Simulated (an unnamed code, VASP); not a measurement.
**AlAs: VASP beside the unnamed code**

File INCAR:

```
ALGO = Normal
EDIFF = 1E-7
ENCUT = 520
GGA = PE
ISIF = 2
ISMEAR = 0
LASPH = True
LCHARG = False
LREAL = False
LWAVE = False
NBANDS = 16
NELM = 100
PREC = Accurate
SIGMA = 0.05
```

File KPOINTS:

```
k-points
0
Gamma
  9 9 4
```

POSCAR

```
AlAs
1.0
    4.1624898141      0.0000000000      0.0000000000
   -2.0812449070      3.6048219220      0.0000000000
    0.0000000000      0.0000000000      6.0515806000
Al As
2 2
Direct
    0.3333333333      0.6666666667      0.0006830000
    0.6666666667      0.3333333333      0.5006830000
    0.3333333333      0.6666666667      0.3753170000
    0.6666666667      0.3333333333      0.8753170000
```

Input for the unnamed code:

```yaml
crystal:
  lattice:
    - [4.1624898141, 0.0, 0.0]
    - [-2.081244907, 3.604821922, 0.0]
    - [0.0, 0.0, 6.0515806]
  atoms:
    - { symbol: Al, position: [0.3333333333, 0.6666666667, 0.000683] }
    - { symbol: Al, position: [0.6666666667, 0.3333333333, 0.500683] }
    - { symbol: As, position: [0.3333333333, 0.6666666667, 0.375317] }
    - { symbol: As, position: [0.6666666667, 0.3333333333, 0.875317] }
basis:
  ecutwfc: 420
kpoints:
  mp_grid: { grid: [9, 9, 4] }
hamiltonian:
  xc: pbe
scf:
  occupations: { method: gaussian, width: 0.05 }
output:
  forces: true
  stress: true
  eigenvalues: true
```

Change from the starting cell: strain +0.040 along x and y, -0.080 along z, atoms carried along.

Alike in both runs: task single point; functional PBE; k mesh 9 × 9 × 4; occupations gaussian, width 0.05 eV; no spin polarisation.

|  | VASP | unnamed code |
| --- | --- | --- |
| version | VASP 6.6.1 | unnamed code |
| potentials or method | VASP PAW PBE potentials, release 64 (Al, As) | scalar-relativistic, plane waves, PAW |
| plane-wave cutoff (eV) | 520 | 420 |
| valence electrons in the cell | 16 | 36 |

|  | VASP | unnamed code | unnamed code less VASP |
| --- | --- | --- | --- |
| gap on the k mesh at the Fermi level (eV) | 0.77 | 0.77 | +0.008 |
| least direct gap on the mesh (eV) | 0.77 | 0.77 | +0.008 |
| pressure (GPa) | 4.5 | 4.3 | -0.20 |
| largest component of the traceless stress (GPa) | 15.83 | 15.70 | -0.127 |
| rms of the force components (eV/Å) | 0.992 | 0.981 | -0.0114 |

Atom by atom the forces differ by 0.011 eV/Å (rms over components). The two sets of potentials don't hold the same shells in valence.

Caveats: an odd mesh through Γ misses points on the zone boundary, where band edges often lie; forces of over 1 eV/Å show positions far from the minimum, so gaps and moduli don't describe the material at rest.
